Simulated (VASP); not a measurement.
# Fe: equation of state with PBEsol

Fe:

```
CELL_PARAMETERS angstrom
-1.44300 1.44300 1.44300
1.44300 -1.44300 1.44300
1.44300 1.44300 -1.44300
ATOMIC_POSITIONS crystal
Fe 0.00000 0.00000 0.00000
```

| Quantity | Value |
| --- | --- |
| Program | VASP 6.6.1 |
| Task | equation of state |
| Functional | PBEsol |
| Potentials or basis | VASP PAW PBE potentials, release 64 (Fe) |
| Cutoff | 520 eV |
| k mesh | 13 × 13 × 13 |
| Occupations | fermi-dirac, width 0.05 eV |
| Spin | collinear spin, ferromagnetic start |
| Starting moments | [3.0] μB |
| Ladder | free |
| Further INCAR settings | ALGO = Normal; EDIFF = 1e-07; NBANDS = 14 |

```json
{
  "Equilibrium volume": "10.84 Å³/atom (rough: see the caveat)",
  "Bulk modulus": "266 GPa (rough)"
}
```

Energy against volume, from the lowest point:
```tsv
volume (Å³/atom)	energy (meV/atom)
11.298	0.00
11.538	16.63
11.778	37.89
12.019	62.56
12.259	89.89
12.499	119.34
12.740	149.73
```

All runs of the series together: 2.1 min on 1 thread of AMD EPYC 9R45 96-Core Processor (Zen 5) (shared host).

Caveat: the fit is doubtful: noisy points or a state that changes with volume; the minimum lies near or beyond the end of the volumes run; the PAW data sets were made with another functional, which shifts forces and pressure a little.
